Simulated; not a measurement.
**GdTiSi (P4/nmm): other levels of theory at one geometry**

One table from this session's results is given with a row withheld; the runs are named, their logs left out.

Method: DFT at several levels, plane waves, PAW.

1 further run of the same task is left out (it didn't finish).

## The system as given

The structure is tetragonal, space group P4/nmm (No. 129). Conventional cell: a = 4.061 Å, b = 4.061 Å, c = 7.641 Å, α = 90.00°, β = 90.00°, γ = 90.00°. Gd (site symmetry 4mm) is surrounded by 5 Si at 3.02 to 3.23 Å and 4 Ti at 3.35 Å. Ti (site symmetry -4m2) is surrounded by 4 Si at 2.68 Å and 4 Ti at 2.87 Å. Around Si (site symmetry 4mm) lie 4 Ti at 2.68 Å and 5 Gd at 3.02 to 3.23 Å.

As a file:

```xyz
6
Lattice="4.0611 0.0000 0.0000 0.0000 4.0611 0.0000 0.0000 0.0000 7.6410" Properties=species:S:1:pos:R:3 pbc="T T T"
Gd    2.0306    0.0000    4.9721
Gd    0.0000    2.0306    2.6689
Ti    0.0000    0.0000    0.0000
Ti    2.0306    2.0306    0.0000
Si    2.0306    0.0000    1.7469
Si    0.0000    2.0306    5.8941
```

This cell comes from an earlier session at PBE+U (U_eff = 6 eV on Gd 4f): 21.004 Å³/atom at -0.01 GPa, on a 6×6×4 mesh, metallic, moments in the atoms' spheres Gd 7.25; Ti -0.27 μB.

Levels to run: PBE+U with U = 5 eV on Gd 4f; PBE+U with U = 3 eV on Gd 4f; PBE+U+SOC with U = 6 eV on Gd 4f, moments along [001]; HSE06; PBE+U+SOC with U = 6 eV on Gd 4f, moments along [111]. Hardware: 4 threads of Arm Neoverse V1, shared host.

The first run:

Contents of input.yaml:

```yaml
crystal:
  lattice:
    - [4.0611357489, 0.0, 0.0]
    - [0.0, 4.0611357489, 0.0]
    - [0.0, 0.0, 7.6409672232]
  atoms:
    - { symbol: Gd, position: [0.5, 0.0, 0.6507129163], spin: 7.97 }
    - { symbol: Gd, position: [0.0, 0.5, 0.3492870837], spin: 7.97 }
    - { symbol: Ti, position: [0.0, 0.0, 0.0] }
    - { symbol: Ti, position: [0.5, 0.5, 0.0] }
    - { symbol: Si, position: [0.5, 0.0, 0.2286183781] }
    - { symbol: Si, position: [0.0, 0.5, 0.7713816219] }
basis:
  ecutwfc: 420
  ecutrho_ratio: 4
kpoints:
  mp_grid: { grid: [6, 6, 4] }
hamiltonian:
  xc: pbe
  hubbard: { sites: [{ species: Gd, l: f, u_eff: 5.0 }] }
scf:
  occupations: { method: gaussian, width: 0.05 }
  lower_state_search: "off"
output:
  forces: true
  stress: true
  eigenvalues: true
  populations: true
  hubbard: { sites: [{ species: Gd, l: f }] }
  dos: { projected: true, de: 0.02 }
magnetization:
  spin_polarized: true
checkpoint:
  read: start.run
  write: ck
  compress: false
  write_wavefunctions: false
  write_every: 100000
```

start.run holds the state of a PBE+U run on this cell.

Started as:

```console
dft run input.yaml --threads 4 --pin off --max-ram 8192MiB --backend cpu --events-out ev --progress --plain --runs-dir out
```

Steps of the session up to this table: PBE+U with U = 5 eV on Gd 4f; PBE+U with U = 3 eV on Gd 4f; Seeding on a coarse mesh: PBE+U+SOC with U = 6 eV on Gd 4f, moments along [001]; PBE+U+SOC with U = 6 eV on Gd 4f, moments along [001]; HSE06; Seeding on a coarse mesh: PBE+U+SOC with U = 6 eV on Gd 4f, moments along [111]; PBE+U+SOC with U = 6 eV on Gd 4f, moments along [111].

One table of the session follows, with a row left open; its other results are not shown here.

| level | largest spin moment (μB) |
| --- | --- |
| PBE+U with U = 6 eV on Gd 4f | 7.25 |
| PBE+U with U = 3 eV on Gd 4f | ? |
| PBE+U with U = 5 eV on Gd 4f | 7.24 |
| PBE+U+SOC with U = 6 eV on Gd 4f, moments along [001] | 7.19 |
| PBE+U+SOC with U = 6 eV on Gd 4f, moments along [111] | 7.19 |
| HSE06 | 7.24 |

Q: Estimate the row for PBE+U with U = 3 eV on Gd 4f from the others.

**Answer.** largest spin moment (μB): 7.23. In the column «largest spin moment (μB)» it lies between PBE+U+SOC with U = 6 eV on Gd 4f, moments along [111] (7.19) and PBE+U with U = 5 eV on Gd 4f (7.24).

The runs with HSE06 read the same PAW datasets as PBE, not ones made for them. Runs that start from the base's state can stay on it, so another U may have a lower state that wasn't reached. Total energies of different levels have different zeros and can't be compared.

Caveats from the session: Warnings in the runs' records: filled band counts differ across k points, stress scf threshold loose, stability check not made, stress exchange threshold loose.

Timing: 8 timed runs behind this (inputs of 6 atoms) took 9.6 s to 7.8 min of wall time each (median 76 s), on 4 threads of Arm Neoverse V1. Among them: PBE+U single point (2 runs), 9.6 to 10 s each; PBE+U single point with spin-orbit coupling (4 runs), 71 s to 3.6 min each; HSE06 single point, 7.8 min. Each time covers all that its run computed. The machines were shared, so the times are rough. The program was a development build.
